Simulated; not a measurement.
# PtSeS (P3m1): reference runs

How does PtSeS come out in PBE? The cell is run as given.

All numbers are computed with an electronic-structure code; they aren't measurements. Logs are shortened: lines on timing, memory, paths and dates and some standing lists are left out, and cuts for length are marked.

## Step 1: Starting point

The structure is trigonal, space group P3m1 (No. 156). The conventional cell has a = 3.682 Å, b = 3.682 Å, c = 5.426 Å, α = 90.00°, β = 90.00°, γ = 120.00°. Around Pt (site symmetry 3m) lie 3 S at 2.44 Å and 3 Se at 2.51 Å. Se (site symmetry 3m) has 3 Pt at 2.51 Å as nearest neighbours. Around S (site symmetry 3m) lie 3 Pt at 2.44 Å.

The cell comes from a database or a generator and needn't be the stable form of this composition.

## Step 2: Single point, PBE

Contents of input.yaml:

```yaml
crystal:
  lattice:
    - [3.6824833998, 0.0, 0.0]
    - [-1.8412416999, 3.1891241733, 0.0]
    - [0.0, 0.0, 5.42638]
  atoms:
    - { symbol: Pt, position: [0.3333333333, 0.6666666667, 0.008069] }
    - { symbol: Se, position: [0.0, 0.0, 0.76167] }
    - { symbol: S, position: [0.6666666667, 0.3333333333, 0.230261] }
kpoints:
  mp_grid: { grid: [8, 8, 5] }
scf:
  occupations: { method: fermi_dirac, width: 0.05 }
hamiltonian:
  xc: pbe
  pseudopotentials: { kind: all_electron, lapw: { basis_error: 0.001 } }
output:
  forces: true
  stress: true
  eigenvalues: true
  populations: true
```

Potentials or basis: all-electron LAPW, scalar-relativistic.

Launch:

```bash
> dft run input.yaml --threads 2 --pin off --max-ram 6144MiB --backend cpu --events-out ev --progress --plain --runs-dir out
```

Log:

```text
Warning: RAYON_NUM_THREADS=2 ignored (pool sized by the plan → 2); use --threads N
Pt: projections on atomic orbitals take those of the free atom 1s2 2s2 2p6 3s2 3p6 3d10 4s2 4p6 4d10 4f14 5s2 5p6 5d9 6s1, of charge +0.00 (hamiltonian.pseudopotentials.projection_atoms)
Se: projections on atomic orbitals take those of the free atom 1s2 2s2 2p6 3s2 3p6 3d10 4s2 4p4, of charge +0.00 (hamiltonian.pseudopotentials.projection_atoms)
S: projections on atomic orbitals take those of the free atom 1s2 2s2 2p6 3s2 3p4, of charge +0.00 (hamiltonian.pseudopotentials.projection_atoms)
LAPW: plane waves up to 9.044 Å⁻¹, error target 1.0e-3 eV per atom; small_component_spin mean_spin; S in spheres of 1.139 Å, 14 of its electrons in bands, Dirac shells []; Se in spheres of 1.206 Å, 24 of its electrons in bands, Dirac shells []; Pt in spheres of 1.306 Å, 42 of its electrons in bands, Dirac shells [] (how accurate: hamiltonian.pseudopotentials.lapw.basis_error, Limitations)
Engine: dft, aarch64-unknown-linux-gnu
Pseudopotentials: kind: all_electron
Pseudopotential: Pt, LAPW, valence charge 42, lapw/all_electron/scalar/gaussian/Pt, Koelling and Harmon's equation, gaussian nucleus
Pseudopotential: Se, LAPW, valence charge 24, lapw/all_electron/scalar/gaussian/Se, Koelling and Harmon's equation, gaussian nucleus
Pseudopotential: S, LAPW, valence charge 14, lapw/all_electron/scalar/gaussian/S, Koelling and Harmon's equation, gaussian nucleus
Functional definition: PBE
  parameter kappa = 0.804
  parameter beta = 0.06672455060314922
  exchange = pbe_x(kappa = kappa, mu = beta*pi^2/3)
  correlation = pbe_c(beta = beta)
Crystal: 3 atoms, lattice volume = 63.727 Å³
Basis set: ecut = 311.60455926596677 eV, 795 PW (Γ), exchange–correlation at level 2
Bands: 48, of which v1, the nominal top of the filled ones, is band 40 counted from 1 (39 counted from 0)
Symmetry: 6 space group operations
Space group: P3m1 (ITA 156), of the structure as read, at distance tolerance 4.0e-5 Å
k-points: 40 of 320 (time reversal used)
Non-local potential: Pt, projectors of the file, none
Non-local potential: Se, projectors of the file, none
Non-local potential: S, projectors of the file, none
Initial density: superposition of atomic densities (chi_scale 0.1, normalization cell, long waves kept (reshape's long-wave potential 0.04 eV rms))
Initial wavefunctions: plane waves of lowest kinetic energy (no species holds an atomic orbital)
Functional: x = pbe(κ = 0.804, μ = 0.2195149727645171), c = pbe(β = 0.06672455060314922)
iter 1 solved again at ethr=2.97e-3 eV; its pass at ethr=1.00e-1 eV (dr2=2.37e0 eV) is discarded
SCF iter   1: F=—  HF=-577947.798796 eV  |F-HF|=—  |Δ(HF+E_count)|=         —  Δρ=4.83e-2  dr2=2.37e0  ethr=2.97e-3  ⟨swp⟩=2.0  Hψ=12032  notcnv=0
preconditioner: auto → Resta (q_TF=auto, 2.834 Å⁻¹)  ε∞=4.5  [insulator: Δε(μ)=1.166 eV  Ē_g=11.605 eV  σ=0.050 eV  W_gap=1.00  n_scr=22 (ndim 8)  ℏωp=21.8 eV  f_vac=0.201  D(μ)=0.00/eV (n_scr^D=0)  ε∞_Penn≈4.5]
SCF iter   2: F=—  HF=-577947.402927 eV  |F-HF|=—  |Δ(HF+E_count)|=   3.96e-1  Δρ=3.00e-2  dr2=1.38e0  ethr=2.97e-3  ⟨swp⟩=3.0  Hψ=6120  notcnv=0
preconditioner: auto → LDOS  [metal: Δε(μ)=0.059 eV  Ē_g=12.116 eV  σ=0.050 eV  W_gap=0.28  n_scr=22 (ndim 8)  ℏωp=21.8 eV  f_vac=0.211  D(μ)=0.58/eV (n_scr^D=2)  β→1.0]
iter 3 solved again at ethr=2.13e-5 eV; its pass at ethr=1.73e-3 eV (dr2=1.70e-2 eV) is discarded
SCF iter   3: F=—  HF=-577946.764265 eV  |F-HF|=—  |Δ(HF+E_count)|=   6.39e-1  Δρ=6.28e-3  dr2=1.70e-2  ethr=2.13e-5  ⟨swp⟩=2.0  Hψ=9688  notcnv=0
SCF iter   4: F=—  HF=-577946.767226 eV  |F-HF|=—  |Δ(HF+E_count)|=         —  Δρ=2.19e-3  dr2=1.13e-2  ethr=2.13e-5  ⟨swp⟩=2.0  Hψ=5758  notcnv=0
the basis was enlarged: its passes take 681.7 KiB over the memory plan, 2 of 2 planned eigensolver slots
SCF iter   5: F=—  HF=-577946.761805 eV  |F-HF|=—  |Δ(HF+E_count)|=   5.42e-3  Δρ=7.89e-4  dr2=1.52e-3  ethr=1.41e-5  ⟨swp⟩=2.0  Hψ=5626  notcnv=0
SCF iter   6: F=—  HF=-577946.761483 eV  |F-HF|=—  |Δ(HF+E_count)|=   3.22e-4  Δρ=1.78e-4  dr2=1.34e-5  ethr=1.90e-6  ⟨swp⟩=2.0  Hψ=5605  notcnv=0
SCF iter   7: F=—  HF=-577946.761498 eV  |F-HF|=—  |Δ(HF+E_count)|=   1.50e-5  Δρ=6.44e-5  dr2=2.72e-6  ethr=1.67e-8  ⟨swp⟩=3.0  Hψ=5976  notcnv=0
SCF iter   8: F=—  HF=-577946.761499 eV  |F-HF|=—  |Δ(HF+E_count)|=   1.78e-6  Δρ=1.89e-5  dr2=5.07e-7  ethr=3.40e-9  ⟨swp⟩=3.0  Hψ=5908  notcnv=0
SCF iter   9: F=-577946.761500 eV  HF=-577946.761500 eV  |F-HF|=1.43e-8  |Δ(HF+E_count)|=   1.50e-7  Δρ=7.43e-6  dr2=5.13e-8  ethr=6.33e-10  ⟨swp⟩=3.0  Hψ=5788  notcnv=0
SCF 1 converged in 9 iterations: F = -577946.761500 eV  dr2 = 5.13e-8
SCF converged after 9 iterations
Free energy (F): -577946.761500 eV
Harris-Foulkes:  -577946.761500 eV  (|F-HF|=1.43e-8)
Internal energy: -577946.761363 eV  (E = F + TS)
E sigma→0 (E₀):  -577946.761431 eV
Entropy (-TS):   -0.000137 eV (-0.046 meV/atom)
Fermi energy:    12.377048 eV
--- Per-component energies (eV) ---
  E_band       = -6756.702137
  E_kinetic    = 647492.135191
  E_xc         = -12786.125370
  E_electrostatic = -1212652.771183  (all electrons and nuclei)
  E_smearing   = -0.000137  (= −TS)
  E_closure    = 0.000000  (closes the sum)
  E_atoms      = -577931.972280  (free atoms, spherical and without spin; not in F)
  Σ components = -577946.761500   (vs F -577946.761500, Δ=0.00e0)
  Basis errors (estimates in eV, not in F): energy 3.3e-4 per atom: plane waves 2.9e-4 (1.6e-4 summed), levels above the bands 2.0e-92, relativity 1.1e-7, radial functions 4.3e-5, core shells 6.5e-7; eigenvalues (radial functions only) 1.5e-6; not estimated: angular momenta, meshes, grids; target (lapw.basis_error) 1.0e-3; muffin-tin radii S 1.139 Å, Se 1.206 Å, Pt 1.306 Å
--- Forces (eV/Å), atoms counted from 1 ---
  atom   1  Pt     0.00000000    -0.00000000    -0.02922083
  atom   2  Se    -0.00000000    -0.00000000     0.19055054
  atom   3  S     -0.00000000     0.00000000    -0.16132284
  max |Σ_I F_I| component: 6.87e-6 eV/Å
--- Stress (GPa, compression-positive) ---
       -0.655539       0.000000      -0.000000
        0.000000      -0.655539       0.000000
       -0.000000       0.000000      -0.363541
  P = ⅓ Tr σ = -0.5582 GPa (-5.582 kbar)
--- Band table (eV; the first three rows and the last of 40) ---
  k-point 0: bands = ["-291.9142", "-291.9142", "-291.7914", "-291.7914", "-291.7823", "-196.3074", "-193.9057", "-138.7064", "-138.7064", "-138.6612", "-135.7854", "-135.7854", "-135.7487", "-87.0192", "-55.6315", "-55.6208", "-55.6208", "-55.5695", "-55.5462", "-55.5462", "-55.4650", "-41.2377", "-41.2377", "-41.1583", "-36.0000", "-36.0000", "-35.9721", "-35.9721", "-35.9615", "-2.6651", "-0.3063", "5.8166", "6.1873", "6.1873", "8.6306", "8.6306", "10.0773", "11.2826", "11.2826", "12.1385", "14.1514", "14.1514", "16.5465", "16.8776", "19.9786", "19.9786", "23.4828", "24.4512"]
  k-point 1: bands = ["-291.9142", "-291.9142", "-291.7914", "-291.7914", "-291.7823", "-196.3074", "-193.9057", "-138.7064", "-138.7064", "-138.6612", "-135.7854", "-135.7854", "-135.7487", "-87.0192", "-55.6315", "-55.6208", "-55.6208", "-55.5695", "-55.5462", "-55.5462", "-55.4650", "-41.2377", "-41.2377", "-41.1584", "-36.0000", "-36.0000", "-35.9721", "-35.9721", "-35.9615", "-2.5855", "-0.4857", "6.1478", "6.1941", "6.1941", "8.6261", "8.6261", "10.0353", "11.2154", "11.2154", "11.5965", "14.2849", "14.2849", "16.8568", "17.3621", "19.8879", "19.8879", "22.6759", "23.6279"]
  k-point 2: bands = ["-291.9142", "-291.9142", "-291.7914", "-291.7914", "-291.7823", "-196.3074", "-193.9057", "-138.7064", "-138.7064", "-138.6612", "-135.7854", "-135.7854", "-135.7487", "-87.0192", "-55.6315", "-55.6208", "-55.6208", "-55.5695", "-55.5462", "-55.5462", "-55.4650", "-41.2377", "-41.2377", "-41.1584", "-36.0000", "-36.0000", "-35.9721", "-35.9721", "-35.9615", "-2.4290", "-0.7906", "6.2052", "6.2052", "6.7813", "8.6190", "8.6190", "9.8386", "10.8694", "11.1137", "11.1137", "14.5037", "14.5037", "17.2810", "18.2641", "19.7147", "19.7147", "21.5065", "23.0093"]
  k-point 39: bands = ["-291.9142", "-291.9142", "-291.7914", "-291.7914", "-291.7823", "-196.3074", "-193.9057", "-138.7064", "-138.7064", "-138.6612", "-135.7854", "-135.7854", "-135.7487", "-87.0189", "-55.6315", "-55.6208", "-55.6208", "-55.5695", "-55.5462", "-55.5462", "-55.4650", "-41.2478", "-41.2446", "-41.1571", "-36.0000", "-35.9995", "-35.9724", "-35.9718", "-35.9611", "-0.9955", "-0.6606", "5.8858", "6.4425", "6.9097", "7.8380", "8.1144", "8.8580", "9.1740", "10.1845", "10.4679", "13.5422", "14.1155", "17.9910", "19.3359", "19.9127", "20.5333", "21.8065", "22.4564"]
--- Löwdin populations: 3 sites ---
  site symbol       q [e]
     0     Pt     77.3868
     1     Se     34.1094
     2      S     16.3005
  spilling = 0.001588 (of n_electrons = 128.000000)
```

Run time: 34 s. Hardware: 2 threads of Arm Neoverse V2, shared host; peak memory 0.5 GiB.

What came out:

```yaml
Free_energy: -577946.7615 eV
Pressure: -0.6 GPa
Largest_force: 0.191 eV/Å
Band_gap_on_the_k_mesh: 0.54 eV, indirect (least direct gap 0.85 eV)
Loewdin_charges: Pt +0.61; Se -0.11; S -0.30 e
```

Forces on the atoms (eV/Å):
```
Pt   0.000  0.000 -0.029
Se   0.000  0.000  0.191
S    0.000  0.000 -0.161
```

Levels at points of the mesh, in eV from the valence-band top:
| k point | band 36 | band 37 | band 38 | band 39 | band 40 | band 41 | band 42 | band 43 | band 44 | band 45 |
| --- | --- | --- | --- | --- | --- | --- | --- | --- | --- | --- |
| (0.00, 0.00, 0.00) | -3.51 | -2.06 | -0.86 | -0.86 | 0.00 | 2.01 | 2.01 | 4.41 | 4.74 | 7.84 |
| (0.00, -0.50, 0.00) | -3.00 | -3.00 | -2.78 | -2.78 | -2.43 | 1.32 | 2.30 | 4.89 | 6.12 | 7.77 |

Caveat: the atomic charges don't sum to the cell's charge; spin-orbit coupling is left out, which moves the levels of the heavy elements; an odd mesh through Γ misses points on the zone boundary, where band edges often lie; this functional lacks dispersion, which binds the layers, so the pressure and a relaxed spacing across them are unreliable.
